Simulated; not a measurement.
**CaF2: moving F off its site**

CaF2, Fm-3m, a = 5.421 Å. The program: PBEsol, PAW, 420 eV, Γ-centred 4×4×4 mesh on 12 atoms, Gaussian smearing 0.05 eV; no spin polarisation.

```yaml
crystal:
  lattice:
    - [5.42076, 0.00000, 0.00000]
    - [0.00000, -5.42076, 0.00000]
    - [0.00000, 0.00000, -5.42076]
  atoms:
    - { symbol: Ca, position: [0.00000, 0.00000, 0.00000] }
    - { symbol: Ca, position: [0.50000, 0.50000, 0.00000] }
    - { symbol: Ca, position: [0.50000, 0.00000, 0.50000] }
    - { symbol: Ca, position: [0.00000, 0.50000, 0.50000] }
    - { symbol: F, position: [0.25000, 0.25000, 0.25000] }
    - { symbol: F, position: [0.75000, 0.75000, 0.25000] }
    - { symbol: F, position: [0.75000, 0.25000, 0.75000] }
    - { symbol: F, position: [0.25000, 0.75000, 0.75000] }
    - { symbol: F, position: [0.75000, 0.75000, 0.75000] }
    - { symbol: F, position: [0.25000, 0.25000, 0.75000] }
    - { symbol: F, position: [0.25000, 0.75000, 0.25000] }
    - { symbol: F, position: [0.75000, 0.25000, 0.25000] }
```

Atom 5 (F) moves by x along the unit vector (0.000, 0.000, 1.000), with its periodic images; all else is held. y is the free energy of the cell over the start, F the force along the path summed over the moved atoms. Symmetry makes y even in x.

| x (Å) | y (meV) | F (eV/Å) |
| --- | --- | --- |
| -0.450 | ? | ? |
| -0.150 | 56.7 | 0.76 |
| 0.000 | 0.0 | 0.00 |
| 0.075 | 14.1 | -0.38 |
| 0.225 | 128.9 | -1.17 |
| 0.300 | 232.2 | -1.60 |
| 0.375 | 369.2 | -2.07 |

Task: Fit y = c2 x² + c4 x⁴ to the energies of the other rows, give the force constant, and predict energy and force of the missing row.

Result: Least squares on the rows shown. y = 2500.4 x² + 888.34 x⁴. The force constant is 2 c2 = 5.00 eV/Å² (for all images moving together, not for a lone atom). The force −dy/dx at the missing row is 2.57 eV/Å (computed 2.59). At x = -0.450 the fit asked for gives 542.8 meV. The run gave 543.5 meV, so the fit is 0.7 meV too low, a small miss on the scale of the series. The form still works here, 20 % of the fitted range beyond its end.

Cost: 7 runs of about 0.48 core-minutes in all, on AMD EPYC 9R45 (Zen 5) (shared hosts).